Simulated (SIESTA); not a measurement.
## TaNi3 under changes of volume

One of the cells (12.259 Å³/atom); the others are scaled copies at fixed shape and fractional positions:

```
CELL_PARAMETERS angstrom
-1.81350 1.81350 3.72750
1.81350 -1.81350 3.72750
1.81350 1.81350 -3.72750
ATOMIC_POSITIONS crystal
Ta 0.00000 0.00000 0.00000
Ni 0.50000 0.50000 0.00000
Ni 0.25000 0.75000 0.50000
Ni 0.75000 0.25000 0.50000
```

```yaml
Program: SIESTA 5.4.2
Functional: LDA
Potentials_or_basis: PseudoDojo 0.4 standard (LDA files)
Basis: DZP (energy shift 0.003 Ry; two zetas on semicore shells)
Grid_cutoff: 800 Ry
Energy_shift: 0.003 Ry
k_mesh: 8 × 8 × 8
Occupations: fermi-dirac, width 0.05 eV
Spin: collinear spin, ferromagnetic start
Starting_moments: "[0.0, 1.0, 1.0, 1.0] μB"
```

| volume (Å³/atom) | energy over the lowest point (meV/atom) | pressure (GPa) |
| --- | --- | --- |
| 11.523 | 0.00 | 0.4 |
| 11.769 | 3.74 | -5.2 |
| 12.014 | 15.67 | -10.2 |
| 12.259 | ? | ? |
| 12.504 | 60.37 | -18.6 |
| 12.749 | 91.62 | -22.1 |

Question: What does the run at 12.259 Å³/atom give?

Answer: Energy over the lowest point 34.82 meV/atom; pressure -14.6 GPa.

Worked out: A Birch-Murnaghan fit of order 3 (a polynomial in V^(-2/3)) to the other rows has its minimum at 11.54 Å³/atom with B0 = V·E''(V) = 281 GPa and B' = 4.7 at fixed shape and positions, which overstates the stiffness. It gives 34.81 meV/atom at 12.259 Å³/atom, against the run's 34.82, and -dE/dV = -14.7 GPa, against -14.6.

Energies are extrapolated to zero smearing.

Caveats: short orbitals over semicore shells can move pressures by several GPa; the basis of atomic orbitals isn't converged, which shifts pressures, moduli and gaps.

Timing: 6 timed runs behind this (LDA single point; inputs of 4 atoms) took 4.3 to 4.7 min of wall time each (median 4.5 min), on one thread of Arm Neoverse V2. Launch command of the longest: `siesta < TaNi3.fdf > TaNi3.out 2>&1`. The hosts were shared, so the times are rough.
